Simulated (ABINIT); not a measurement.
Crystal: ScF3.

```
Sc F
1.0
     4.01245    0.00000    0.00000
     0.00000    4.01245    0.00000
     0.00000    0.00000    4.01245
Sc F
1 3
Direct
  0.00000 0.00000 0.00000
  0.00000 0.00000 0.50000
  0.00000 0.50000 0.00000
  0.50000 0.00000 0.00000
```

| Property | Result |
| --- | --- |
| Program | ABINIT 10.8.3 (patched build) |
| Task | relaxation of cell and atoms |
| Functional | LDA |
| Potentials or basis | PseudoDojo NC SR LDA v0.4.1 standard |
| Cutoff | 1143 eV |
| k mesh | 5 × 5 × 5 |
| Occupations | fermi-dirac, width 0.05 eV |
| Spin | no spin polarisation |

At the start: pressure -3.2 GPa; volume 16.15 Å³/atom.

Q: Where does the relaxation end?

A: Over 4 steps the energy falls by 5.1 meV/atom and the volume is 15.65 Å³/atom (-3.1 %); space group Pm-3m (No. 221, to 0.05 Å).

The path:
```
step  energy change (eV)  largest force (eV/Å)  pressure (GPa)  volume (Å³)
   1              0.0000                0.0000           -3.15        64.60
   2             -0.0105                0.0000           -2.24        63.98
   3             -0.0204                0.0000            0.11        62.52
   4             -0.0204                0.0000            0.00        62.59
```

Final structure:
```cif
data_structure
_symmetry_space_group_name_H-M 'P 1'
_symmetry_Int_Tables_number 1
_cell_length_a 3.9704
_cell_length_b 3.9704
_cell_length_c 3.9704
_cell_angle_alpha 90.000
_cell_angle_beta 90.000
_cell_angle_gamma 90.000
_cell_volume 62.59
loop_
_atom_site_label
_atom_site_type_symbol
_atom_site_fract_x
_atom_site_fract_y
_atom_site_fract_z
_atom_site_occupancy
Sc1 Sc 0.00000 0.00000 0.00000 1
F1 F 0.00000 0.00000 0.50000 1
F2 F 0.00000 0.50000 0.00000 1
F3 F 0.50000 0.00000 0.00000 1
```

Timing: the LDA cell relaxation behind this (4 atoms in its input) needed 2.9 min of wall time on one thread of Intel Xeon Platinum 8488C (Sapphire Rapids). The command was `abinit run.abi > log 2>&1`. The host was shared with other jobs, which can slow a run.
